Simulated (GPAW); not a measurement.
# Mo2SeS3 (P3m1) in GPAW: a series of runs, part 2 of 2

GPAW 26.7.0.

## Step 3: Band structure, PBEsol+U

Contents of run.py:

```python
from ase import Atoms
from ase.dft.bandgap import bandgap
from ase.io import write
from ase.units import GPa
from gpaw import GPAW, PW, setup_paths

setup_paths.insert(0, '.')

atoms = Atoms(['Mo', 'Mo', 'Se', 'S', 'S', 'S'],
              cell=[[3.2172830351, 0.0, 0.0],
                    [-1.6086415176, 2.7862488396, 0.0],
                    [0.0, 0.0, 13.09156565]],
              scaled_positions=[[0.0, 0.0, 0.25673034],
                                [0.3333333333, 0.6666666667, 0.74771524],
                                [0.3333333333, 0.6666666667, 0.12666645],
                                [0.3333333333, 0.6666666667, 0.37352606],
                                [0.0, 0.0, 0.62991674],
                                [0.0, 0.0, 0.86544516]],
              pbc=True)

calc = GPAW(mode=PW(600),
            xc='PBEsol',
            kpts={'size': (7, 7, 2), 'gamma': True},
            occupations={'name': 'fermi-dirac', 'width': 0.05},
            setups={'Mo': ':d,6.0'},
            nbands=46,
            convergence={'density': 1e-05, 'energy': 1e-05},
            maxiter=150,
            txt='gpaw.txt')
atoms.calc = calc
energy = atoms.get_potential_energy()
forces = atoms.get_forces()
stress = atoms.get_stress()
calc.write('gs.gpw')
write('result.traj', atoms)
print(f'Energy: {energy:.6f} eV')
print('Forces (eV/A):')
print(forces.round(4))
print('Stress (GPa):', (stress / GPa).round(3))
print('Fermi level:', round(calc.get_fermi_level(), 4), 'eV')
print(f'Gap: {bandgap(calc)[0]:.4f} eV, direct: {bandgap(calc, direct=True)[0]:.4f} eV')

path = atoms.cell.bandpath('GMKGALHA,LM,KH', npoints=80, eps=1e-4)
bs_calc = calc.fixed_density(kpts=path, symmetry='off', nbands=70,
                             convergence={'bands': 'CBM+6.0', 'eigenstates': 1e-6}, txt='bands.txt')
bs = bs_calc.band_structure()
bs.write('bs.json')
print(f'Gap on the path: {bandgap(bs_calc)[0]:.4f} eV')
```

Potentials or basis: PAW data sets generated in the run's folder for this functional, pw.

Launch:

```bash
> gpaw-setup -f PBEsol Mo S Se
> OMP_NUM_THREADS=1 python run.py
```

gpaw.txt:

```text
__  _  _
 | _ |_)|_||  |
 |__||  | ||/\| - 26.7.0

Input parameters:
  mode=PW(ecut=600.0),
  convergence={'density': 1e-05, 'energy': 1e-05},
  kpts=MonkhorstPack(size=(7, 7, 2), gamma=True),
  maxiter=150,
  nbands=46,
  occupations=Occupations(name='fermi-dirac', width=0.05),
  setups={'Mo': ':d,6.0'},
  xc=XC(name='PBEsol')

Diagonalizing LCAO Hamiltonian
Converting LCAO to pw mode

       S
         Mo

       S

         S

       Mo
         Se

Atoms  # Å, Bohr magnetons
|   | symbol |         x |        y |         z |    initial magnetic moments |
|---|--------|-----------|----------|-----------|-----------------------------|
| 0 |     Mo |  0.000000 | 0.000000 |  3.361002 | ( 0.0000,  0.0000,  0.0000) |
| 1 |     Mo | -0.000000 | 1.857499 |  9.788763 | ( 0.0000,  0.0000,  0.0000) |
| 2 |     Se | -0.000000 | 1.857499 |  1.658262 | ( 0.0000,  0.0000,  0.0000) |
| 3 |      S | -0.000000 | 1.857499 |  4.890041 | ( 0.0000,  0.0000,  0.0000) |
| 4 |      S |  0.000000 | 0.000000 |  8.246596 | ( 0.0000,  0.0000,  0.0000) |
| 5 |      S |  0.000000 | 0.000000 | 11.330032 | ( 0.0000,  0.0000,  0.0000) |

Unit cell  # Å
| periodic |         x |        y |         z |   lengths |     angles |
|----------|-----------|----------|-----------|-----------|------------|
|      yes |  3.217283 | 0.000000 |  0.000000 |  3.217283 |  90.000000 |
|      yes | -1.608642 | 2.786249 |  0.000000 |  3.217283 |  90.000000 |
|      yes |  0.000000 | 0.000000 | 13.091566 | 13.091566 | 120.000000 |

Number of symmetries: 6
Symmetry operations  # r_c * U_cc + t_c -> r_c
|   | kind |            matrix            |
|---|------|------------------------------|
| 0 |  σ   |  1, 1, 0,  0,-1, 0,  0, 0, 1 |
| 1 |  E   |  1, 0, 0,  0, 1, 0,  0, 0, 1 |
| 2 |  C3  |  0, 1, 0, -1,-1, 0,  0, 0, 1 |
| 3 |  σ   |  0,-1, 0, -1, 0, 0,  0, 0, 1 |
| 4 |  σ   | -1, 0, 0,  1, 1, 0,  0, 0, 1 |
| 5 |  C3  | -1,-1, 0,  1, 0, 0,  0, 0, 1 |

BZ-sampling:
  Number of BZ points: 98
  Number of IBZ points: 16

  Monkhorst-Pack size: [7, 7, 2]
  Monkhorst-Pack shift: [0.0, 0.0, 0.25]

K-points  # in reciprocal-cell coordinates
|     |                                coordinates |     weight |
|-----|--------------------------------------------|------------|
|   0 | (  0.00000000,   0.00000000,   0.00000000) | 0.01020408 |
|   1 | (  0.00000000,   0.00000000,   0.50000000) | 0.01020408 |
|   2 | (  0.14285714,   0.00000000,   0.00000000) | 0.06122449 |
|   3 | (  0.14285714,   0.00000000,   0.50000000) | 0.06122449 |
|   4 | (  0.28571429,  -0.14285714,   0.00000000) | 0.06122449 |
|   5 | (  0.28571429,  -0.14285714,   0.50000000) | 0.06122449 |
|   6 | (  0.28571429,   0.00000000,   0.00000000) | 0.06122449 |
|   7 | (  0.28571429,   0.00000000,   0.50000000) | 0.06122449 |
|   8 | (  0.42857143,  -0.14285714,   0.00000000) | 0.12244898 |
|   9 | (  0.42857143,  -0.14285714,   0.50000000) | 0.12244898 |
| ... |                                            |            |
|  15 | (  0.42857143,   0.42857143,   0.50000000) | 0.06122449 |

Plane wave coefficients: 3952
Cutoff: 600.0 eV

Spin-components: 1 (collinear spins)
Bands:           46
Projectors:      32
Spin-degeneracy: 2
Datatype:        complex128

Parallelization:
  kpt:    1
  domain: 1
  band:   1

Density:
  Valence electrons: 52.0
  Components: 1
  Grid points: [20 20 75]
  Charge: 0.0  # |e|

Potential:
  Grid points: [20 20 75]

species:
  Mo:
    name:    Molybdenum
    Z:       42.0
    valence: 14
    core:    28
    charge:  0.0  # [|e|]
    Hubbard: {U: 6.0,  # eV
              l: 2,
              scale: True}
    compensation charges:
      type: gauss
      rc: 0.38  # [Å]
      lmax: 2
    cutoffs:
      filter: 2.16  # [Å]
      core: 1.42  # [Å]
    projectors
    | kind |    occ | energy [eV] | rcut [Å] |
    |------|--------|-------------|----------|
    |   4s |  2.000 |     -64.262 |    1.238 |
    |   5s |  1.000 |      -4.116 |    1.238 |
    |   4p |  6.000 |     -38.461 |    1.296 |
    |   5p |  0.000 |      -1.012 |    1.296 |
    |   4d |  5.000 |      -3.770 |    1.296 |
    |    d |        |      23.442 |    1.296 |

    Using partial waves for Mo as LCAO basis

  Se:
    name:    Selenium
    Z:       34.0
    valence: 6
    core:    28
    charge:  0.0  # [|e|]
    compensation charges:
      type: gauss
      rc: 0.27  # [Å]
      lmax: 2
    cutoffs:
      filter: 1.77  # [Å]
      core: 2.67  # [Å]
    projectors
    | kind |    occ | energy [eV] | rcut [Å] |
    |------|--------|-------------|----------|
    |   4s |  2.000 |     -17.281 |    0.847 |
    |   4p |  4.000 |      -6.511 |    1.005 |
    |    s |        |       9.930 |    0.847 |
    |    p |        |      20.700 |    1.005 |
    |    d |        |       0.000 |    0.847 |

    Using partial waves for Se as LCAO basis

  S:
    name:    Sulfur
    Z:       16.0
    valence: 6
    core:    10
    charge:  0.0  # [|e|]
    compensation charges:
      type: gauss
      rc: 0.24  # [Å]
      lmax: 2
    cutoffs:
      filter: 1.77  # [Å]
      core: 1.66  # [Å]
    projectors
    | kind |    occ | energy [eV] | rcut [Å] |
    |------|--------|-------------|----------|
    |   3s |  2.000 |     -17.192 |    0.974 |
    |   3p |  4.000 |      -6.978 |    0.979 |
    |    s |        |      10.020 |    0.974 |
    |    p |        |      20.234 |    0.979 |
    |    d |        |       0.000 |    0.900 |

    Using partial waves for S as LCAO basis

Reference energy: -318728.352063  # eV

eigensolver:
  PPCG
  Converge bands: occupied
  niter=2

density mixing:
  MSR1-Mixer
  Pratt-step length: 0.05
  Maximum mixing coefficient: 0.75
  Old densities: 10
  SVD Regularization: 0.005
  Good broyden scale: 1.0
  Trust region scale: 1.0
  Backstep threshold: 4.0
  History deletion threshold: 6.0
  Fourier metric: weight=20.0, sigma=0.015

occupation numbers:
  Fermi-Dirac:
    width: 0.0500  # eV

poisson solver:
  ecut: 4800.0  # eV

xc functional:
  name: PBEsol with 2 nearest neighbor stencil

convergence criteria:
- Maximum integral of absolute [dens]ity change: 1e-05 electrons / valence electron
- Maximum [total energy] change in last 3 cyles: 1e-05 eV / valence electron
- Maximum integral of absolute [eigenst]ate change: 4e-08 eV^2 / valence electron
maximum number of iterations: 150

SCF iterations
|iter     | |      energy | eigst |  dens |
|---------|-|-------------|-------|-------|
|iter:   1| |  -34.289173 | +0.55 |       |
|iter:   2| |  -33.590498 | -1.18 | -1.00 |
|iter:   3| |  -31.761126 | -1.14 | -1.06 |
|iter:   4| |  -31.759029 | -1.71 | -1.42 |
|iter:   5| |  -31.561886 | -2.29 | -1.61 |
|iter:   6| |  -31.564857 | -2.69 | -1.81 |
|iter:   7| |  -31.554903 | -3.03 | -1.98 |
|iter:   8| |  -31.561000 | -3.42 | -2.25 |
|iter:   9| |  -31.567630 | -4.13 | -2.64 |
|iter:  10| |  -31.592976 | -3.38 | -2.78 |
|iter:  11| |  -31.647033 | -2.69 | -2.65 |
[... 7 lines left out ...]
|iter:  19| |  -31.748799 | -4.37 | -2.72 |
|iter:  20| |  -31.765133 | -3.38 | -2.75 |
|iter:  21| |  -31.751508 | -3.59 | -2.72 |
|iter:  22| |  -31.767853 | -3.36 | -2.81 |
|iter:  23| |  -31.773110 | -3.62 | -2.90 |
|iter:  24| |  -31.778252 | -3.39 | -3.10 |
|iter:  25| |  -31.778858 | -4.24 | -3.30 |
|iter:  26| |  -31.778517 | -4.07 | -3.40 |
|iter:  27| |  -31.779268 | -4.48 | -3.53 |
|iter:  28| |  -31.779397 | -4.81 | -3.70 |
|iter:  29| |  -31.779370c| -5.44 | -4.13 |
|iter:  30| |  -31.779403c| -5.14 | -3.96 |
|iter:  31| |  -31.779409c| -6.78 | -4.53 |
|iter:  32| |  -31.779410c| -7.02 | -4.98 |
|iter:  33| |  -31.779410c| -8.07c| -5.30c|

Converged in 33 steps
Energy contributions relative to reference atoms: (reference = -318728.352063)

Energy contributions:
  Kinetic:          13.148603
  Coulomb:         -20.994449
  Zero:             -0.519881
  External:          0.000000
  Xc:              -23.413674
  Entropy:          -0.000018
  Spinorbit:         0.000000
  ----------------------------
  Free energy:     -31.779419
  Extrapolated:    -31.779410

dipole moment: (-23.088858, -24.391995, -0.503764)  # |e|*Ang

Fermi level: 6.882
Eigenvalues  # (at kpt = [0.000, 0.000, 0.000])
| band index |      eig [eV] | occ [0-2] |
|------------|---------------|-----------|
|          0 |       -54.353 |     2.000 |
|        ... |               |           |
|         18 |         4.884 |     2.000 |
|         19 |         4.884 |     2.000 |
|         20 |         5.382 |     2.000 |
|         21 |         5.382 |     2.000 |
|         22 |         5.667 |     2.000 |
|         23 |         6.141 |     2.000 |
[... 8 lines left out ...]
|         32 |        10.451 |     0.000 |
|         33 |        10.451 |     0.000 |
|        ... |               |           |
|         45 |        19.333 |     0.000 |

Gap: 0.949 eV
Transition (v -> c):
  (s=0, k=2, n=25, [0.14, 0.00, 0.00]) -> (s=0, k=12, n=26, [0.43, 0.29, 0.00])
Direct/indirect transitions are different
Direct gap: 1.158 eV
Transition at: (s=0, k=12, n=25, [0.43, 0.29, 0.00])

Forces  # eV/Ang
|        x |        y |        z |
|----------|----------|----------|
|  0.00000 |  0.00000 | -0.07997 |  # Mo   0
| -0.00000 |  0.00000 | -0.01987 |  # Mo   1
|  0.00000 |  0.00000 |  0.09684 |  # Se   2
|  0.00000 | -0.00000 | -0.01749 |  # S    3
| -0.00000 |  0.00000 | -0.02487 |  # S    4
| -0.00000 |  0.00000 |  0.04556 |  # S    5

Stress tensor  # eV/Ang^3
|         x |         y |         z |
|-----------|-----------|-----------|
| -0.034718 | -0.000000 |  0.000000 |
| -0.000000 | -0.034718 | -0.000000 |
|  0.000000 | -0.000000 |  0.004073 |

# Writing to gs.gpw (mode='')
```

It took 5.5 min on 1 thread of Arm Neoverse V2, shared host; peak memory 0.74 GiB.

Results:

| Quantity | Value |
| --- | --- |
| Free energy | -31.7794 eV |
| Pressure | 3.5 GPa |
| Largest force | 0.097 eV/Å |
| Band gap along the path | 0.55 eV, indirect (least direct gap 0.66 eV) |

Forces on the atoms (eV/Å):
```
Mo   0.000  0.000 -0.080
Mo   0.000  0.000 -0.020
Se   0.000  0.000  0.097
S    0.000  0.000 -0.017
S    0.000  0.000 -0.025
S    0.000  0.000  0.046
```

Levels at the corners of the path, in eV from the valence-band top:
| point | band 23 | band 24 | band 25 | band 26 | band 27 | band 28 | band 29 | band 30 |
| --- | --- | --- | --- | --- | --- | --- | --- | --- |
| Γ | -0.83 | -0.35 | -0.35 | -0.33 | 3.09 | 3.09 | 3.43 | 3.43 |
| M | -1.36 | -1.14 | -0.86 | -0.13 | 1.79 | 2.20 | 2.98 | 3.32 |
| K | -1.62 | -1.45 | -0.75 | -0.11 | 0.55 | 0.88 | 3.21 | 3.95 |
| Γ | -0.83 | -0.35 | -0.35 | -0.33 | 3.09 | 3.09 | 3.43 | 3.43 |
| A | -0.81 | -0.40 | -0.35 | -0.35 | 3.09 | 3.09 | 3.43 | 3.43 |
| L | -1.38 | -1.15 | -0.85 | -0.14 | 1.87 | 2.14 | 2.98 | 3.32 |
| H | -1.71 | -1.52 | -0.74 | -0.11 | 0.56 | 0.87 | 3.52 | 3.57 |
| A | -0.81 | -0.40 | -0.35 | -0.35 | 3.09 | 3.09 | 3.43 | 3.43 |
| L | -1.38 | -1.15 | -0.85 | -0.14 | 1.87 | 2.14 | 2.98 | 3.32 |
| M | -1.36 | -1.14 | -0.86 | -0.13 | 1.79 | 2.20 | 2.98 | 3.32 |
| K | -1.62 | -1.45 | -0.75 | -0.11 | 0.55 | 0.88 | 3.21 | 3.95 |
| H | -1.71 | -1.52 | -0.74 | -0.11 | 0.56 | 0.87 | 3.52 | 3.57 |

Caveat: this functional lacks dispersion, which binds the layers, so the pressure and a relaxed spacing across them are unreliable.

## Step 4: Band structure, PBEsol+U

Edit run.py of step 3 so:

```diff
@@ -24,3 +24,3 @@
             occupations={'name': 'fermi-dirac', 'width': 0.05},
-            setups={'Mo': ':d,6.0'},
+            setups={'Mo': ':d,8.0'},
             nbands=46,
```

Launch:

```bash
> gpaw-setup -f PBEsol Mo S Se
> OMP_NUM_THREADS=1 python run.py
```

It took 7.7 min on 1 thread of Arm Neoverse V2, shared host; peak memory 0.74 GiB.

Results (log left out):

```yaml
Free_energy: -26.4973 eV
Pressure: -1.3 GPa
Largest_force: 0.264 eV/Å
Band_gap_along_the_path: none (metal or under the smearing width)
```

Forces in eV/Å, atoms in the order of the input:
```
Mo   0.000  0.000 -0.012
Mo   0.000  0.000 -0.050
Se   0.000  0.000 -0.129
S    0.000  0.000  0.139
S    0.000  0.000 -0.212
S    0.000  0.000  0.264
```

Stress tensor (GPa, compression positive):
```
-2.43  0.00  0.00
 0.00 -2.43  0.00
 0.00  0.00  1.00
```

Levels at the corners of the path, in eV from the Fermi level:
```tsv
point	band 24	band 25	band 26	band 27	band 28	band 29
Γ	-1.82	-0.87	0.06	1.55	1.55	1.82
M	-1.70	-1.65	-1.51	0.06	0.70	1.76
K	-2.77	-1.90	-1.30	1.14	1.33	1.60
Γ	-1.82	-0.87	0.06	1.55	1.55	1.82
A	-1.82	-0.49	-0.05	1.55	1.55	1.82
L	-1.68	-1.65	-1.52	0.06	0.70	1.79
H	-2.81	-1.90	-1.31	1.14	1.33	1.62
A	-1.82	-0.49	-0.05	1.55	1.55	1.82
L	-1.68	-1.65	-1.52	0.06	0.70	1.79
M	-1.70	-1.65	-1.51	0.06	0.70	1.76
K	-2.77	-1.90	-1.30	1.14	1.33	1.60
H	-2.81	-1.90	-1.31	1.14	1.33	1.62
```

Caveat: this functional lacks dispersion, which binds the layers, so the pressure and a relaxed spacing across them are unreliable; U without spin polarisation on a metal has little footing.

## Step 5: The runs side by side

| U | pressure (GPa) | largest force (eV/Å) |
| --- | --- | --- |
| Mo d U = 4 eV | -2.6 | 0.09 |
| Mo d U = 6 eV | 3.5 | 0.10 |
| Mo d U = 8 eV | -1.3 | 0.26 |

Alike in all rows: task band structure; level PBEsol+U; potentials or basis PAW data sets generated in the run's folder for this functional, pw; no spin polarisation; cell as given; k mesh 7 × 7 × 2; cutoff (eV) 600; smearing fermi-dirac 0.05 eV.

Caveats: this functional lacks dispersion, which binds the layers, so the pressure and a relaxed spacing across them are unreliable; U without spin polarisation on a metal has little footing (some runs).

Absolute energies hang on the potentials; compare differences alone.
